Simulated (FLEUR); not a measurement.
**NbAu2: equation of state with LDA**

NbAu2:

```
Au Nb
1.0
     4.61000    0.00000    0.00000
    -2.30500    3.99238    0.00000
     0.00000    0.00000    2.72000
Au Nb
2 1
Cartesian
  2.3050 1.3308 1.3600
  0.0000 2.6616 1.3600
  0.0000 0.0000 0.0000
```

- Program: FLEUR MaX-R8.1 (later development tree)
- Task: equation of state
- Functional: LDA
- Potentials or basis: all-electron
- Basis: FLAPW
- Kmax: 4.34 1/bohr
- k mesh: 7 × 7 × 10
- Occupations: fermi-dirac, width 0.05 eV
- Spin: no spin polarisation
- Gmax: 13.4 1/bohr
- Muffin-tin radii: Au 2.26, Nb 2.31 bohr
- lmax: Au 9, Nb 10
- lnonsphr: Au 9, Nb 10
- Local orbitals a species: Au 5, Nb 5

* Equilibrium volume: 16.46 Å³/atom
* Bulk modulus at fixed shape and positions: 223 GPa
* Pressure derivative of the bulk modulus: 5.1 (rough: it moves with the points fitted)

Energy against volume, from the lowest point:
| volume (Å³/atom) | energy (meV/atom) |
| --- | --- |
| 15.686 | 26.13 |
| 16.020 | 6.76 |
| 16.687 | 0.00 |
| 17.355 | 28.05 |
| 17.688 | 52.65 |

Caveat: the cell was scaled at fixed shape and fractional positions, which overstates the stiffness of a crystal with free parameters, most of all of layers and chains. Spin-orbit coupling is left out, which matters for the levels of Au.
